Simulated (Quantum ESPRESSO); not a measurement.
# CuCl (P6_3mc) in Quantum ESPRESSO: reference runs

Aim: a first look at CuCl with PBEsol, on the cell as given.

All numbers are computed with Quantum ESPRESSO 7.5; they aren't measurements. Logs are shortened: lines on timing, memory, paths and dates and some standing lists are left out, and cuts for length are marked.

**1. The structure**

The structure is hexagonal, space group P6_3mc (No. 186). The conventional cell has a = 3.910 Å, b = 3.910 Å, c = 6.420 Å, α = 90.00°, β = 90.00°, γ = 120.00°. Cu (site symmetry 3m) has 4 Cl at 2.38 to 2.47 Å as nearest neighbours. Around Cl (site symmetry 3m) lie 4 Cu at 2.38 to 2.47 Å.

**2. Single point, PBEsol**

File pw.in:

```
&CONTROL
  calculation = 'scf'
  prefix = 'pwscf'
  outdir = './tmp'
  pseudo_dir = './pseudo'
  tprnfor = .true.
  tstress = .true.
  disk_io = 'low'
/
&SYSTEM
  ibrav = 0
  celldm(1) = 8
  nat = 4
  ntyp = 2
  ecutwfc = 56
  ecutrho = 448
  nbnd = 36
  occupations = 'smearing'
  smearing = 'fd'
  degauss = 0.00367493
/
&ELECTRONS
  conv_thr = 8d-10
  electron_maxstep = 120
  mixing_beta = 0.5
/
ATOMIC_SPECIES
Cu    63.5460 cu_pbesol_v1.2.uspp.F.UPF
Cl    35.4500 cl_pbesol_v1.4.uspp.F.UPF
CELL_PARAMETERS alat
  0.9236036434108   0.0000000000000   0.0000000000000
 -0.4618018217054   0.7998642182223   0.0000000000000
  0.0000000000000   0.0000000000000   1.5165052150122
ATOMIC_POSITIONS crystal
Cu     0.6666666667    0.3333333333    0.5000000000
Cu     0.3333333333    0.6666666667    0.0000000000
Cl     0.6666666667    0.3333333333    0.8850000000
Cl     0.3333333333    0.6666666667    0.3850000000
K_POINTS automatic
8 8 4 0 0 0
```

File pp_density.in:

```
&INPUTPP
  prefix = 'pwscf'
  outdir = './tmp'
  filplot = 'density.dat'
  plot_num = 0
/
&PLOT
  nfile = 1
  filepp(1) = 'density.dat'
  iflag = 3
  output_format = 6
  fileout = 'density.cube'
/
```

File pp_potential.in:

```
&INPUTPP
  prefix = 'pwscf'
  outdir = './tmp'
  filplot = 'potential.dat'
  plot_num = 11
/
&PLOT
  nfile = 1
  filepp(1) = 'potential.dat'
  iflag = 3
  output_format = 6
  fileout = 'potential.cube'
/
```

Potentials or basis: GBRV 1.5 PBEsol.

Launch:

```
> OMP_NUM_THREADS=1 mpirun -n 2 pw.x -nk 2 -in pw.in > pw.out
> OMP_NUM_THREADS=1 mpirun -n 1 pp.x -in pp_density.in > pp_density.out
> OMP_NUM_THREADS=1 mpirun -n 1 pp.x -in pp_potential.in > pp_potential.out
```

pw.out:

```text
This program is part of the open-source Quantum ESPRESSO suite
     for quantum simulation of materials; please cite
[... 13 lines left out ...]
     --------------------
     sticks:   dense  smooth     PW     G-vecs:    dense   smooth      PW
     Sum        1675     847    253                91767    32511    5167

     Using Slab Decomposition

     bravais-lattice index     =            0
     lattice parameter (alat)  =       8.0000  a.u.
     unit-cell volume          =     573.6088 (a.u.)^3
     number of atoms/cell      =            4
     number of atomic types    =            2
     number of electrons       =        52.00
     number of Kohn-Sham states=           36
     kinetic-energy cutoff     =      56.0000  Ry
     charge density cutoff     =     448.0000  Ry
     scf convergence threshold =      8.0E-10
     mixing beta               =       0.5000
     number of iterations used =            8  plain     mixing
     Exchange-correlation= SLA  PW   PSX  PSC
                           (   1   4  10   8   0   0   0)

     celldm(1)=   8.000000  celldm(2)=   0.000000  celldm(3)=   0.000000
     celldm(4)=   0.000000  celldm(5)=   0.000000  celldm(6)=   0.000000

     crystal axes: (cart. coord. in units of alat)
               a(1) = (   0.923604   0.000000   0.000000 )
               a(2) = (  -0.461802   0.799864   0.000000 )
               a(3) = (   0.000000   0.000000   1.516505 )

     reciprocal axes: (cart. coord. in units 2 pi/alat)
               b(1) = (  1.082716  0.625106 -0.000000 )
               b(2) = (  0.000000  1.250212  0.000000 )
               b(3) = (  0.000000 -0.000000  0.659411 )

     PseudoPot. # 1 for Cu read from file:
     cu_pbesol_v1.2.uspp.F.UPF
     Pseudo is Ultrasoft + core correction, Zval = 19.0
     Generated by new atomic code, or converted to UPF format
     Using radial grid of  867 points,  6 beta functions with:
                l(1) =   0
                l(2) =   0
                l(3) =   1
                l(4) =   1
                l(5) =   2
                l(6) =   2
     Q(r) pseudized with  8 coefficients,  rinner =    1.150   1.150   1.150
                                                       1.150   1.150

     PseudoPot. # 2 for Cl read from file:
     cl_pbesol_v1.4.uspp.F.UPF
     Pseudo is Ultrasoft + core correction, Zval =  7.0
     Generated by new atomic code, or converted to UPF format
     Using radial grid of  909 points,  6 beta functions with:
                l(1) =   0
                l(2) =   0
                l(3) =   1
                l(4) =   1
                l(5) =   2
                l(6) =   2
     Q(r) pseudized with  8 coefficients,  rinner =    1.300   1.300   1.300
                                                       1.300   1.300

     atomic species   valence    mass     pseudopotential
     Cu               19.00    63.54600     Cu( 1.00)
     Cl                7.00    35.45000     Cl( 1.00)

     12 Sym. Ops. (no inversion) found ( 6 have fractional translation)

   Cartesian axes

     site n.     atom                  positions (alat units)
         1        Cu     tau(   1) = (   0.4618018   0.2666214   0.7582526  )
         2        Cu     tau(   2) = (  -0.0000000   0.5332428   0.0000000  )
         3        Cl     tau(   3) = (   0.4618018   0.2666214   1.3421071  )
         4        Cl     tau(   4) = (  -0.0000000   0.5332428   0.5838545  )

     number of k points=    30  Fermi-Dirac smearing, width (Ry)=  0.0037
                       cart. coord. in units 2pi/alat
        k(    1) = (   0.0000000   0.0000000   0.0000000), wk =   0.0078125
        k(    2) = (   0.0000000   0.0000000   0.1648527), wk =   0.0156250
        k(    3) = (   0.0000000   0.0000000  -0.3297054), wk =   0.0078125
        k(    4) = (   0.0000000   0.1562765   0.0000000), wk =   0.0468750
        k(    5) = (   0.0000000   0.1562765   0.1648527), wk =   0.0937500
        k(    6) = (   0.0000000   0.1562765  -0.3297054), wk =   0.0468750
[... 22 lines left out ...]
        k(   29) = (   0.2706789   0.6251061   0.1648527), wk =   0.0937500
        k(   30) = (   0.2706789   0.6251061  -0.3297054), wk =   0.0468750

     Dense  grid:    91767 G-vectors     FFT dimensions: (  50,  50,  90)

     Smooth grid:    32511 G-vectors     FFT dimensions: (  36,  36,  60)

     Initial potential from superposition of free atoms

     starting charge      50.0000, renormalised to      52.0000

     negative rho (up, down):  3.148E-02 0.000E+00
     Starting wfcs are   34 randomized atomic wfcs +    2 random wfcs

     Self-consistent Calculation

     iteration #  1     ecut=    56.00 Ry     beta= 0.50
     Davidson diagonalization with overlap
     ethr =  1.00E-02,  avg # of iterations =  7.7

     negative rho (up, down):  2.957E-02 0.000E+00

     total energy              =    -872.32909488 Ry
     estimated scf accuracy    <       2.26972893 Ry

     iteration #  2     ecut=    56.00 Ry     beta= 0.50
     Davidson diagonalization with overlap
     ethr =  4.36E-03,  avg # of iterations =  3.3

     negative rho (up, down):  2.922E-02 0.000E+00

     total energy              =    -873.13233734 Ry
     estimated scf accuracy    <       3.63146117 Ry

     iteration #  3     ecut=    56.00 Ry     beta= 0.50
     Davidson diagonalization with overlap
     ethr =  4.36E-03,  avg # of iterations =  2.1

     negative rho (up, down):  2.911E-02 0.000E+00

     total energy              =    -873.45206495 Ry
     estimated scf accuracy    <       0.24355781 Ry

     iteration #  4     ecut=    56.00 Ry     beta= 0.50
     Davidson diagonalization with overlap
     ethr =  4.68E-04,  avg # of iterations =  4.3
[... 91 lines left out ...]
     negative rho (up, down):  2.845E-02 0.000E+00

     total energy              =    -873.52350333 Ry
     estimated scf accuracy    <       0.00000006 Ry

     iteration # 15     ecut=    56.00 Ry     beta= 0.50
     Davidson diagonalization with overlap
     ethr =  1.06E-10,  avg # of iterations =  2.6

     negative rho (up, down):  2.845E-02 0.000E+00

     total energy              =    -873.52350333 Ry
     estimated scf accuracy    <       0.00000002 Ry

     iteration # 16     ecut=    56.00 Ry     beta= 0.50
     Davidson diagonalization with overlap
     ethr =  4.33E-11,  avg # of iterations =  3.1

     negative rho (up, down):  2.845E-02 0.000E+00

     End of self-consistent calculation

          k = 0.0000 0.0000 0.0000 (  4019 PWs)   bands (ev):

  -104.3715-104.3715 -61.9728 -61.9728 -61.9728 -61.9728 -61.9677 -61.9674
   -10.4742 -10.1008   0.0074   1.4380   1.4380   1.4940   1.4940   1.6837
     4.7858   4.7858   4.9645   4.9645   5.0302   5.7826   5.7826   5.9851
     6.2105   6.2105   6.5381   8.6369  12.5764  12.7292  12.7292  12.9182
    13.6585  13.6585  16.0896  16.0896

          k = 0.0000 0.0000 0.1649 (  4067 PWs)   bands (ev):

  -104.3715-104.3715 -61.9728 -61.9728 -61.9728 -61.9728 -61.9677 -61.9674
   -10.4223 -10.1585   0.2017   1.3600   1.4447   1.4447   1.4843   1.4843
     4.8180   4.8180   4.9460   4.9460   5.1553   5.7398   5.8370   5.8370
     6.1412   6.1412   7.1807   8.5798  12.1523  12.3624  12.7732  12.7732
    13.4044  13.4044  16.5516  16.5516

          k = 0.0000 0.0000-0.3297 (  4096 PWs)   bands (ev):

  -104.3715-104.3715 -61.9728 -61.9728 -61.9728 -61.9728 -61.9676 -61.9676
   -10.2933 -10.2933   0.7226   0.7226   1.4629   1.4629   1.4629   1.4629
     4.8886   4.8886   4.8886   4.8886   5.4393   5.4393   5.9819   5.9819
     5.9819   5.9819   8.1360   8.1360  11.7977  11.7977  12.9955  12.9955
    12.9955  12.9955  17.6723  17.6723

          k = 0.0000 0.1563 0.0000 (  4051 PWs)   bands (ev):

  -104.3715-104.3715 -61.9728 -61.9728 -61.9728 -61.9728 -61.9677 -61.9674
   -10.4263 -10.0759   0.1012   1.2107   1.2825   1.4126   1.5088   1.6854
     4.7418   4.7795   4.9246   4.9735   5.0507   5.5904   5.6937   5.8979
     5.9657   6.1374   7.1463   9.1027  12.0980  12.5499  12.9762  13.0720
    13.3970  13.9640  15.2427  15.8385
[... 43 lines left out ...]
  -104.3715-104.3715 -61.9730 -61.9730 -61.9729 -61.9728 -61.9676 -61.9675
   -10.1608  -9.9747   0.1663   0.4452   0.8027   1.3393   1.5230   1.5811
     4.6226   4.7859   4.8501   5.0150   5.0343   5.1497   5.2190   5.2996
     5.7022   5.7434   9.0069  10.0440  10.9003  11.7681  13.2990  13.4044
    14.2757  15.1338  15.8799  17.2260

          k = 0.0000 0.4688 0.1649 (  4072 PWs)   bands (ev):

  -104.3715-104.3715 -61.9730 -61.9730 -61.9729 -61.9728 -61.9676 -61.9675
   -10.1335 -10.0018   0.0670   0.2662   1.0836   1.3648   1.4945   1.5869
     4.6939   4.8709   4.8807   4.9823   5.0017   5.1633   5.2498   5.3702
     5.6577   5.6786   8.9824   9.9841  10.9738  11.5017  13.2189  13.6743
    13.6915  15.3557  15.4866  17.3997

          k = 0.0000 0.4688-0.3297 (  4048 PWs)   bands (ev):

  -104.3715-104.3715 -61.9730 -61.9730 -61.9728 -61.9728 -61.9675 -61.9675
   -10.0675 -10.0675   0.0653   0.0653   1.4282   1.4282   1.4400   1.4400
     4.8368   4.8368   4.9225   4.9225   5.1076   5.1076   5.4407   5.4407
     5.5256   5.5256   9.3816   9.3816  11.2277  11.2277  13.1820  13.1820
    14.4085  14.4085  16.5486  16.5486

          k = 0.0000-0.6251 0.0000 (  4072 PWs)   bands (ev):

  -104.3715-104.3715 -61.9731 -61.9730 -61.9729 -61.9728 -61.9676 -61.9675
   -10.0887  -9.9675   0.0014   0.3012   0.9992   1.3271   1.4823   1.5214
     4.6855   4.7614   4.9038   4.9326   4.9772   5.0282   5.2073   5.2092
     5.6343   5.6443   9.3132   9.9984  10.8434  11.6408  13.3516  13.4127
    14.4020  15.8569  16.6434  17.9798

          k = 0.0000-0.6251 0.1649 (  4062 PWs)   bands (ev):

  -104.3715-104.3715 -61.9731 -61.9730 -61.9729 -61.9728 -61.9676 -61.9675
   -10.0702  -9.9845  -0.0774   0.1327   1.2015   1.3542   1.4915   1.5497
     4.7653   4.8421   4.9162   4.9511   4.9686   4.9952   5.2315   5.2831
     5.5826   5.5982   9.1379   9.9204  11.2168  11.2177  13.4470  13.6615
    13.6652  15.7761  16.1408  18.1998

          k = 0.0000-0.6251-0.3297 (  4060 PWs)   bands (ev):

  -104.3715-104.3715 -61.9731 -61.9731 -61.9729 -61.9729 -61.9675 -61.9675
   -10.0267 -10.0267  -0.0739  -0.0739   1.4215   1.4215   1.4866   1.4866
     4.8900   4.8900   4.9491   4.9491   4.9548   4.9548   5.4133   5.4133
     5.4361   5.4361   9.3656   9.3656  11.2528  11.2528  13.3091  13.3091
    14.5407  14.5407  16.9770  16.9770

          k = 0.1353 0.2344 0.0000 (  4051 PWs)   bands (ev):

  -104.3715-104.3715 -61.9729 -61.9729 -61.9728 -61.9728 -61.9677 -61.9674
   -10.3404 -10.0352   0.2697   0.8843   0.9677   1.3856   1.4757   1.6780
     4.6894   4.7603   4.8839   4.9837   5.0780   5.3784   5.4985   5.6710
     5.8887   5.9963   7.9000   9.7555  11.7225  11.9753  12.9677  13.2422
    13.5836  14.4693  15.0819  15.5197

          k = 0.1353 0.2344 0.1649 (  4066 PWs)   bands (ev):

  -104.3715-104.3715 -61.9729 -61.9729 -61.9728 -61.9728 -61.9676 -61.9675
   -10.2972 -10.0815   0.3135   0.7618   1.1017   1.3703   1.4584   1.6030
     4.7439   4.8010   4.9269   4.9546   5.1246   5.4233   5.5340   5.6308
     5.8177   5.9250   8.2393   9.6961  11.4671  11.7161  12.7096  13.0915
    13.5747  14.2130  15.8118  15.8642

          k = 0.1353 0.2344-0.3297 (  4058 PWs)   bands (ev):

  -104.3715-104.3715 -61.9729 -61.9729 -61.9728 -61.9728 -61.9675 -61.9675
   -10.1909 -10.1909   0.4976   0.4976   1.3302   1.3302   1.4519   1.4519
     4.8557   4.8557   4.8839   4.8839   5.4018   5.4018   5.5511   5.5511
     5.7648   5.7648   9.1017   9.1017  11.3259  11.3259  12.7772  12.7772
    13.7656  13.7656  16.7719  16.7720
[... 75 lines left out ...]
  -104.3715-104.3715 -61.9730 -61.9730 -61.9730 -61.9729 -61.9676 -61.9675
   -10.0265  -9.9752   0.3249   0.4761   0.7955   1.1133   1.1748   1.3823
     4.6508   4.7177   4.7430   4.8002   5.0797   5.1219   5.2245   5.3398
     5.3587   5.5382  10.2274  10.7137  10.8551  12.1985  12.8329  13.1185
    14.9597  15.0497  15.2485  17.3450

          k = 0.2707 0.6251 0.1649 (  4067 PWs)   bands (ev):

  -104.3715-104.3715 -61.9730 -61.9730 -61.9730 -61.9729 -61.9675 -61.9675
   -10.0180  -9.9816   0.2073   0.2987   0.7873   1.0432   1.4164   1.5476
     4.6748   4.7751   4.8128   4.8412   5.0872   5.1130   5.1964   5.3009
     5.3910   5.5267  10.0999  10.6045  11.2148  11.8101  12.3937  12.7444
    14.8064  15.3839  15.9099  16.5629

          k = 0.2707 0.6251-0.3297 (  4076 PWs)   bands (ev):

  -104.3715-104.3715 -61.9730 -61.9730 -61.9729 -61.9729 -61.9675 -61.9675
    -9.9987  -9.9987   0.1349   0.1349   0.8998   0.8998   1.6309   1.6309
     4.7263   4.7263   4.9562   4.9562   5.0824   5.0824   5.2074   5.2074
     5.4668   5.4668  10.1863  10.1863  11.6630  11.6630  12.1905  12.1905
    14.9365  14.9365  16.3153  16.3153

     the Fermi energy is     6.4189 ev

!    total energy              =    -873.52350333 Ry
     estimated scf accuracy    <          3.3E-10 Ry
     smearing contrib. (-TS)   =      -0.00002420 Ry
     internal energy E=F+TS    =    -873.52347914 Ry

     The total energy is F=E-TS. E is the sum of the following terms:
     one-electron contribution =    -793.17694342 Ry
     hartree contribution      =     414.59072523 Ry
     xc contribution           =     -95.57831616 Ry
     ewald contribution        =    -399.35894479 Ry

     convergence has been achieved in  16 iterations

     negative rho (up, down):  2.845E-02 0.000E+00

     Forces acting on atoms (cartesian axes, Ry/au):

     atom    1 type  1   force =     0.00000000    0.00000000    0.00104837
     atom    2 type  1   force =    -0.00000000   -0.00000000    0.00104837
     atom    3 type  2   force =     0.00000000   -0.00000000   -0.00104837
     atom    4 type  2   force =     0.00000000    0.00000000   -0.00104837

     Total force =     0.002097     Total SCF correction =     0.000003

     Computing stress (Cartesian axis) and pressure

     negative rho (up, down):  2.845E-02 0.000E+00
          total   stress  (Ry/bohr**3)                   (kbar)     P=      -59.20
  -0.00039794  -0.00000000  -0.00000000          -58.54       -0.00       -0.00
  -0.00000000  -0.00039794  -0.00000000           -0.00      -58.54       -0.00
   0.00000000   0.00000000  -0.00041147            0.00        0.00      -60.53

=------------------------------------------------------------------------------=
   JOB DONE.
=------------------------------------------------------------------------------=
```

Run time: 75 s. Hardware: 2 MPI ranks of Arm Neoverse V2, shared host; peak memory 0.52 GiB.

What came out:

```yaml
Free_energy: -11884.8927 eV
Pressure: -5.9 GPa
Largest_force: 0.027 eV/Å
Band_gap_on_the_k_mesh: 0.33 eV, direct
```

Forces on the atoms (eV/Å):
```
Cu   0.000  0.000  0.027
Cu   0.000  0.000  0.027
Cl   0.000  0.000 -0.027
Cl   0.000  0.000 -0.027
```

Levels at points of the mesh, in eV from the valence-band top:
```
             k point  band 23  band 24  band 25  band 26  band 27  band 28  band 29  band 30
  (0.00, 0.00, 0.00)    -0.43    -0.23     0.00     0.00     0.33     2.43     6.37     6.52
 (0.00, 0.00, -0.50)    -0.23    -0.23    -0.23    -0.23     1.93     1.93     5.59     5.59
 (0.00, -0.50, 0.00)    -1.00    -1.00    -0.58    -0.57     3.10     3.79     4.63     5.43
(0.00, -0.50, -0.50)    -0.80    -0.80    -0.77    -0.77     3.16     3.16     5.04     5.04
```
